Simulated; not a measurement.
# Al2O3: moving O off its site

Al2O3, C2/c, a = 8.660 Å, b = 5.690 Å, c = 5.049 Å, β = 114.2°. This isn't the usual stable structure of the compound. The program: LDA, PAW, 420 eV, Γ-centred 6×6×6 mesh on 10 atoms, Gaussian smearing 0.05 eV; no spin polarisation.

```yaml
crystal:
  lattice:
    - [4.33002, -2.84511, 0.03070]
    - [4.33002, 2.84511, 0.03070]
    - [-2.10523, 0.00000, 4.58901]
  atoms:
    - { symbol: Al, position: [0.07330, 0.25662, 0.58063] }
    - { symbol: Al, position: [0.92670, 0.74338, 0.41937] }
    - { symbol: Al, position: [0.25662, 0.07330, 0.08063] }
    - { symbol: Al, position: [0.74338, 0.92670, 0.91937] }
    - { symbol: O, position: [0.17676, 0.39511, 0.34936] }
    - { symbol: O, position: [0.04240, 0.95760, 0.25000] }
    - { symbol: O, position: [0.60489, 0.82324, 0.15064] }
    - { symbol: O, position: [0.82324, 0.60489, 0.65064] }
    - { symbol: O, position: [0.95760, 0.04240, 0.75000] }
    - { symbol: O, position: [0.39511, 0.17676, 0.84936] }
```

Atom 5 (O) moves by x along the unit vector (-0.511, 0.652, 0.560), with its periodic images; all else is held. y is the free energy of the cell over the start, F the force along the path summed over the moved atoms.

```tsv
x (Å)	y (meV)	F (eV/Å)
-0.200	?	?
-0.150	281.3	3.69
-0.100	126.4	2.50
-0.050	32.0	1.27
0.000	0.0	0.00
0.050	33.0	-1.33
0.100	133.8	-2.72
0.150	305.8	-4.18
0.175	419.7	-4.93
0.200	552.7	-5.71
```

Q: Fit y = c2 x² + c3 x³ + c4 x⁴ to the energies of the other rows, give the force constant, and predict energy and force of the missing row.

A: Least squares on the rows shown. y = 12988 x² + 3635.8 x³ + 2566.9 x⁴. The force constant is 2 c2 = 26.0 eV/Å² (for all images moving together, not for a lone atom). The force −dy/dx at the missing row is 4.84 eV/Å (computed 4.86). At x = -0.200 the fit asked for gives 494.5 meV. The run gave 495.1 meV, so the fit is 0.6 meV too low, a small miss on the scale of the series.

Cost: 10 runs of about 4 core-minutes in all, on Oxide Virtual Turin-like Processor (Zen 5) (shared hosts).